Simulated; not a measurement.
**InP₃ (R-3m), a vibration from a frozen displacement**

Level of theory: DFT PBEsol, scalar-relativistic, plane waves, PAW. The runs took a 420 eV cutoff, a Γ-centred 6×6×6 mesh and Gaussian smearing (0.15 eV). No spin polarisation. Energies are free energies at this smearing, counted from the undisturbed cell; pressure is positive in compression.

Reference structure (relaxed at this level; it needn't be the usual structure):

```
CELL_PARAMETERS angstrom
3.71499 2.14485 3.27938
-3.71499 2.14485 3.27938
0.00000 -4.28970 3.27938
ATOMIC_POSITIONS crystal
In 0.27328 0.27328 0.27328
In 0.72672 0.72672 0.72672
P 0.79471 0.24119 0.79471
P 0.79471 0.79471 0.24119
P 0.24119 0.79471 0.79471
P 0.20529 0.75881 0.20529
P 0.75881 0.20529 0.20529
P 0.20529 0.20529 0.75881
```

Every In atom is moved by x along the Cartesian unit vector (0.000, 0.000, 1.000); the cell and all other atoms stay fixed. The cell's volume is 156.78 Å³; the moved atoms weigh 229.636 u together and the others 185.843 u. Some rows repeat others by symmetry and weren't run.

```csv
x (Å),ΔE (meV/cell),total force on the moved atoms along the move (eV/Å),pressure (GPa)
-0.5000,1108.90,4.4355,3.7668
-0.4375,849.02,3.8809,2.8933
-0.3750,623.79,3.3267,2.1349
-0.3125,433.19,2.7724,1.4903
-0.2500,277.24,2.2179,0.9593
-0.1875,155.95,1.6634,0.5431
-0.1250,69.31,1.1090,0.2444
-0.0625,17.33,0.5544,0.0646
0.0000,0.00,0.0000,0.0045
0.0625,17.33,-0.5544,0.0646
0.1250,69.31,-1.1090,0.2444
0.1875,155.95,-1.6634,0.5431
0.2500,277.24,-2.2179,0.9593
0.3125,433.19,-2.7724,1.4903
0.3750,623.79,-3.3267,2.1349
0.4375,849.02,-3.8809,2.8933
0.5000,1108.90,-4.4355,3.7668
```

**Question.** What frequency belongs to this motion?

**Answer.** The force constant is k = −dF/dx = 8.870 eV/Å², from the parabola through x = -0.0625, 0 and 0.0625. In every cell the moved atoms swing against the rest, so the mass is μ = m₁m₂/(m₁ + m₂) = 102.716 u, and ν̃ = 521.5 cm⁻¹ × √(|k|/μ) = 153 cm⁻¹. The pattern needn't be a normal mode: ν̃² is then a weighted mean of the squared nonzero frequencies at the zone centre of this cell, so it lies between the lowest and the highest of them.

**Question.** How far does the harmonic law reach?

**Answer.** At x = -0.500 Å, kx²/2 = 1108.80 meV against the computed 1108.90 meV (+0.0 %): the well is still close to harmonic there.

**Question.** The pressure changes with x². What does that say about the frequency under compression?

**Answer.** With E = k(V)x²/2, k ∝ V^(−2γ) and x scaling with the cell as V^(1/3), P − P0 = −∂E/∂V = (2γ − 2/3) ΔE/V. At x = 0.1250 Å, V(P − P0) = 156.78 × 0.23987 / 160.2 eV = 234.73 meV and ΔE = 69.31 meV, so γ = 1/3 + V(P − P0)/(2ΔE) = 2.03. This is the Grüneisen parameter of the motion under uniform scaling of the cell: shrinking the cell evenly by 1 % in volume raises the frequency by about 2.03 %.

In a metal these slopes depend on the k mesh and the smearing.

Cost: 9 runs of about 2.2 core-minutes in all, on Arm Neoverse V2 (shared hosts).